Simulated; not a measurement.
**GaCl$_{3}$ in the program, vacancy hop by nudged elastic band**

Run with:

```bash
dft run input.yaml --threads 4 --pin off --max-ram 8192MiB --backend cpu --events-out ev --progress --plain --runs-dir out
```

Input:

```yaml
crystal:
  lattice:
    - [0.0, 13.751144, 0.0]
    - [5.991928, -3.437786, 0.0]
    - [-1.866615, 3.437786, -5.743093]
  atoms:
    - { symbol: Cl, position: [0.36665876, -0.00274199, 0.00180119] }
    - { symbol: Cl, position: [0.13145536, 0.00301305, 0.0022365] }
    - { symbol: Cl, position: [0.15401908, 0.17504349, 0.55966766] }
    - { symbol: Cl, position: [0.34851037, 0.82783683, 0.43528087] }
    - { symbol: Cl, position: [0.08865952, 0.54532559, 0.19107298] }
    - { symbol: Cl, position: [0.41128611, 0.44822671, 0.80159903] }
    - { symbol: Ga, position: [0.17016092, 0.90539525, 0.22729714] }
    - { symbol: Ga, position: [0.32804056, 0.0852213, 0.77392379] }
    - { symbol: Cl, position: [0.86849682, -0.00916571, -0.00762221] }
    - { symbol: Cl, position: [0.62927249, -0.0055805, 0.0008633] }
    - { symbol: Cl, position: [0.65058006, 0.17208969, 0.55989396] }
    - { symbol: Cl, position: [0.84169591, 0.82176772, 0.44002184] }
    - { symbol: Cl, position: [0.58597507, 0.55164827, 0.20117696] }
    - { symbol: Cl, position: [0.90827067, 0.44425466, 0.80800308] }
    - { symbol: Ga, position: [0.82698527, 0.08677868, 0.77235841] }
kpoints:
  mp_grid: { grid: [2, 3, 3] }
magnetization:
  spin_polarized: false
scf:
  occupations: { method: fermi_dirac, width: 0.05 }
hamiltonian:
  pseudopotentials: { kind: paw }
  xc: pbe
basis:
  ecutwfc: 420
neb:
  images: 5
  relax_end_points: true
  climbing: true
  f_tol: 0.1
  max_iterations: 40
  order_check: false
  final_atoms:
    - { symbol: Cl, position: [0.36665876, -0.00274199, 0.00180119] }
    - { symbol: Cl, position: [0.13145536, 0.00301305, 0.0022365] }
    - { symbol: Cl, position: [0.15401908, 0.17504349, 0.55966766] }
    - { symbol: Cl, position: [0.34851037, 0.82783683, 0.43528087] }
    - { symbol: Cl, position: [0.08865952, 0.54532559, 0.19107298] }
    - { symbol: Cl, position: [0.41128611, 0.44822671, 0.80159903] }
    - { symbol: Ga, position: [0.17016092, 0.90539525, 0.22729714] }
    - { symbol: Ga, position: [0.32804056, 0.0852213, 0.77392379] }
    - { symbol: Cl, position: [0.86849682, -0.00916571, -0.00762221] }
    - { symbol: Cl, position: [0.62927249, -0.0055805, 0.0008633] }
    - { symbol: Cl, position: [0.65058006, 0.17208969, 0.55989396] }
    - { symbol: Cl, position: [0.84169591, 0.82176772, 0.44002184] }
    - { symbol: Cl, position: [0.58597507, 0.55164827, 0.20117696] }
    - { symbol: Cl, position: [0.90827067, 0.44425466, 0.80800308] }
    - { symbol: Ga, position: [0.66905788, -0.08583505, 1.23304191] }
```

Origin of the cell: a database entry, scaled a little.

The cell is 2×1×1 cells of GaCl3 with one Ga taken out; atom 15 (Ga) hops into the empty site, 3.25 Å away before the end points are relaxed. All atoms were shaken by about 0.02 Å first.

Output (shortened):

```
SCF iter   1: F=—  HF=-24312.705506 eV  Δρ=8.30e-3  dr2=1.12e0  defer=57
SCF iter   2: F=—  HF=-24312.636227 eV  Δρ=7.49e-3  dr2=2.33e-1  defer=100
SCF iter   3: F=—  HF=-24312.610899 eV  Δρ=2.81e-3  dr2=1.21e-1  defer=100
[… 8 lines left out …]
SCF iter  12: F=—  HF=-24312.593509 eV  Δρ=1.88e-5  dr2=4.31e-6  defer=100
SCF iter  13: F=—  HF=-24312.593509 eV  Δρ=7.19e-6  dr2=4.59e-7  defer=100
SCF iter  14: F=-24312.593509 eV  HF=-24312.593509 eV  Δρ=3.67e-6  dr2=7.88e-8
NEB iter   1: max|band force component| = 1.335e1 eV/Å  barrier→ = 7.8513 eV  barrier← = 7.8499 eV  Δτ_max = 0.2000 Å  (125 SCF iters)
NEB iter   2: max|band force component| = 3.634e0 eV/Å  barrier→ = 4.1385 eV  barrier← = 4.1371 eV  Δτ_max = 0.2000 Å  (85 SCF iters)
NEB iter   3: max|band force component| = 1.079e0 eV/Å  barrier→ = 2.7782 eV  barrier← = 2.7768 eV  Δτ_max = 0.2000 Å  (91 SCF iters)
NEB iter   4: max|band force component| = 1.858e0 eV/Å  barrier→ = 2.8237 eV  barrier← = 2.8223 eV  Δτ_max = 0.1015 Å  (81 SCF iters)
NEB iter   5: max|band force component| = 1.136e0 eV/Å  barrier→ = 2.4351 eV  barrier← = 2.4337 eV  Δτ_max = 0.1002 Å  (80 SCF iters)
NEB iter   6: max|band force component| = 6.166e-1 eV/Å  barrier→ = 2.3581 eV  barrier← = 2.3567 eV  Δτ_max = 0.2000 Å  (78 SCF iters)
NEB iter   7: max|band force component| = 2.391e0 eV/Å  barrier→ = 2.2514 eV  barrier← = 2.2500 eV  Δτ_max = 0.1007 Å  (82 SCF iters)
NEB iter   8: max|band force component| = 6.028e-1 eV/Å  barrier→ = 2.1060 eV  barrier← = 2.1046 eV  Δτ_max = 0.2000 Å  (81 SCF iters)
NEB iter   9: max|band force component| = 4.185e-1 eV/Å  barrier→ = 1.8649 eV  barrier← = 1.8635 eV  CI = image 3  Δτ_max = 0.2000 Å  (79 SCF iters)
NEB iter  10: max|band force component| = 8.585e-1 eV/Å  barrier→ = 1.6500 eV  barrier← = 1.6485 eV  CI = image 3  Δτ_max = 0.0995 Å  (90 SCF iters)
[… 7 lines left out …]
NEB iter  18: max|band force component| = 1.615e-1 eV/Å  barrier→ = 1.2005 eV  barrier← = 1.1991 eV  CI = image 3  Δτ_max = 0.1006 Å  (68 SCF iters)
NEB iter  19: max|band force component| = 1.919e-1 eV/Å  barrier→ = 1.1752 eV  barrier← = 1.1738 eV  CI = image 3  Δτ_max = 0.0996 Å  (70 SCF iters)
NEB iter  20: max|band force component| = 2.135e-1 eV/Å  barrier→ = 1.1674 eV  barrier← = 1.1660 eV  CI = image 3  Δτ_max = 0.0996 Å  (72 SCF iters)
NEB iter  21: max|band force component| = 2.028e-1 eV/Å  barrier→ = 1.1603 eV  barrier← = 1.1589 eV  CI = image 3  Δτ_max = 0.0499 Å  (73 SCF iters)
NEB iter  22: max|band force component| = 2.096e-1 eV/Å  barrier→ = 1.1474 eV  barrier← = 1.1460 eV  CI = image 3  Δτ_max = 0.0500 Å  (64 SCF iters)
NEB iter  23: max|band force component| = 1.722e-1 eV/Å  barrier→ = 1.1392 eV  barrier← = 1.1377 eV  CI = image 3  Δτ_max = 0.0996 Å  (69 SCF iters)
NEB iter  24: max|band force component| = 1.133e-1 eV/Å  barrier→ = 1.1235 eV  barrier← = 1.1220 eV  CI = image 3  Δτ_max = 0.1985 Å  (70 SCF iters)
NEB iter  25: max|band force component| = 1.273e-1 eV/Å  barrier→ = 1.1122 eV  barrier← = 1.1108 eV  CI = image 3  Δτ_max = 0.0993 Å  (77 SCF iters)
NEB iter  26: max|band force component| = 1.172e-1 eV/Å  barrier→ = 1.1057 eV  barrier← = 1.1043 eV  CI = image 3  Δτ_max = 0.0993 Å  (70 SCF iters)
NEB iter  27: max|band force component| = 7.474e-2 eV/Å  barrier→ = 1.0993 eV  barrier← = 1.0979 eV  CI = image 3  Δτ_max = 0.0000 Å  (65 SCF iters)
--- NEB band (7 images, 27 band iterations, 2096 SCF iterations, 966 more in tests of the images' electronic states and relaxations of end points) ---
  forward barrier  = 1.099338 eV
  backward barrier = 1.097911 eV
  lagrangian_above_aufbau_ev (what the smearing adds, to first order; not taken off the barriers): saddle image -0.062021 eV, end points -0.057746 and -0.060341 eV
  climbing image's point = of an order that was not read
  energies are F+E_penalty+E_count in eV, relative to image 0
  image     s (Å)  Δ vs image 0  max|band force component| (eV/Å)
      0    0.0000      0.000000                                 —
      1    1.7835      0.134849                          4.124e-2
      2    3.5677      0.326342                          7.474e-2
  *   3    5.3519      1.099338                          7.401e-2
      4    7.7964      0.203044                          6.543e-2
      5   10.2411      0.068026                          1.384e-2
      6   12.6857      0.001427                                 —
```

The converged band:

```json
{"image": "0", "path over all atoms (Å)": "0.00", "ΔF (eV)": "0.000", "Ga x": "-0.90", "y": "13.74", "z (Å)": "-4.76"}
{"image": "1", "path over all atoms (Å)": "1.78", "ΔF (eV)": "0.135", "Ga x": "-1.01", "y": "13.64", "z (Å)": "-4.89"}
{"image": "2", "path over all atoms (Å)": "3.57", "ΔF (eV)": "0.326", "Ga x": "-1.38", "y": "13.54", "z (Å)": "-5.26"}
{"image": "3", "path over all atoms (Å)": "5.35", "ΔF (eV)": "1.099", "Ga x": "-2.31", "y": "13.63", "z (Å)": "-6.26"}
{"image": "4", "path over all atoms (Å)": "7.80", "ΔF (eV)": "0.203", "Ga x": "-3.01", "y": "13.95", "z (Å)": "-6.67"}
{"image": "5", "path over all atoms (Å)": "10.24", "ΔF (eV)": "0.068", "Ga x": "-3.18", "y": "13.93", "z (Å)": "-6.69"}
{"image": "6", "path over all atoms (Å)": "12.69", "ΔF (eV)": "0.001", "Ga x": "-2.90", "y": "13.75", "z (Å)": "-6.77"}
```

Relaxed start, forces in eV/Å:

```xyz
15
Lattice="0.000 13.751 0.000 5.992 -3.438 0.000 -1.867 3.438 -5.743" Properties=species:S:1:pos:R:3:forces:R:3 pbc="T T T" image=0
Cl    0.232    4.921   -0.037    0.000   -0.004    0.005
Cl    0.098    1.623   -0.115   -0.002    0.000    0.000
Cl    0.191    3.433   -3.313    0.002    0.002   -0.002
Cl    4.161    3.269   -2.573    0.001   -0.001   -0.002
Cl    3.103    0.046   -1.119    0.002    0.001    0.002
Cl    1.320    6.751   -4.567    0.000    0.002    0.000
Ga    5.210   -0.099   -1.414   -0.004   -0.003   -0.003
Ga   -0.802    6.640   -4.445    0.001    0.004    0.001
Cl    0.723   11.606   -0.827    0.000    0.005   -0.005
Cl    0.321    8.272    0.262   -0.001   -0.002    0.002
Cl   -1.733   10.590   -1.891    0.001    0.001   -0.001
Cl    3.776   10.851   -3.135   -0.004   -0.002    0.003
Cl    2.562    7.697   -0.885    0.000    0.001    0.001
Cl    1.224   13.655   -4.305    0.007   -0.003    0.000
Ga   -0.898   13.737   -4.760   -0.003    0.000   -0.002
```

Highest image (3), forces in eV/Å:

```xyz
15
Lattice="0.000 13.751 0.000 5.992 -3.438 0.000 -1.867 3.438 -5.743" Properties=species:S:1:pos:R:3:forces:R:3 pbc="T T T" image=3
Cl   -0.442    4.884    0.199    0.015   -0.009    0.021
Cl    0.879    1.925   -0.395    0.001    0.001    0.000
Cl    0.724    4.102   -3.284    0.030   -0.021   -0.004
Cl    3.829    2.638   -2.726   -0.030    0.025    0.004
Cl    3.587   -0.777   -1.809    0.015    0.012    0.008
Cl    0.919    7.781   -4.061    0.010    0.006    0.003
Ga    5.565    0.014   -1.604   -0.026   -0.006   -0.015
Ga   -0.959    6.826   -4.323   -0.018   -0.010   -0.024
Cl    0.911   11.820   -0.676    0.000    0.001   -0.009
Cl   -0.168    8.106   -0.212    0.012   -0.036    0.005
Cl   -2.054   10.363   -2.023    0.046   -0.022    0.023
Cl    4.330   10.426   -3.432   -0.018   -0.008    0.018
Cl    3.194    8.346    0.152   -0.040    0.058    0.084
Cl    0.534   12.911   -3.992    0.031   -0.012   -0.047
Ga   -2.310   13.628   -6.261   -0.029    0.020   -0.067
```

Relaxed end, forces in eV/Å:

```xyz
15
Lattice="0.000 13.751 0.000 5.992 -3.438 0.000 -1.867 3.438 -5.743" Properties=species:S:1:pos:R:3:forces:R:3 pbc="T T T" image=6
Cl   -0.116    5.218    0.146    0.001   -0.011    0.009
Cl   -0.232    1.920    0.102   -0.004    0.013   -0.010
Cl   -0.054    3.548   -3.124    0.002   -0.003    0.000
Cl    3.920    3.415   -2.382   -0.001    0.003   -0.001
Cl    2.792    0.072   -1.135    0.012   -0.004    0.001
Cl    1.014    6.794   -4.583   -0.009    0.004    0.001
Ga    4.916    0.178   -1.246   -0.010   -0.003   -0.005
Ga   -1.090    6.966   -4.276    0.006    0.001   -0.002
Cl   -0.364   12.339   -0.339   -0.003    0.006    0.009
Cl   -0.720    9.000    0.773    0.001    0.008   -0.007
Cl    0.226    9.775   -2.707   -0.008    0.000    0.012
Cl    5.846   10.117   -3.919    0.008   -0.019   -0.009
Cl    2.820    6.955   -1.397    0.011    0.000   -0.002
Cl    1.536   12.953   -4.916   -0.008    0.010    0.005
Ga   -2.899   13.746   -6.767    0.001   -0.004   -0.001
```

Barrier of this path: 1.10 eV forwards, 1.10 eV backwards, after 27 band iterations.

Caveats: no moments, though an odd count or open d shells may carry them; the k mesh is coarse if the cell is a metal; a small cell with a neutral vacancy and no spin, whose shape can make like sites unlike; the cell is held at a rescaled volume, and strain moves barriers; the hop was drawn among near neighbours and need not be the easiest path; few images and a loose tolerance, and neither the top nor the ends were tested for their order; another atom moves far along the path.

It ran for 64 min on 4 threads of Arm Neoverse V1, with other jobs on the host, peak memory 2.8 GiB, from the program's own first density.
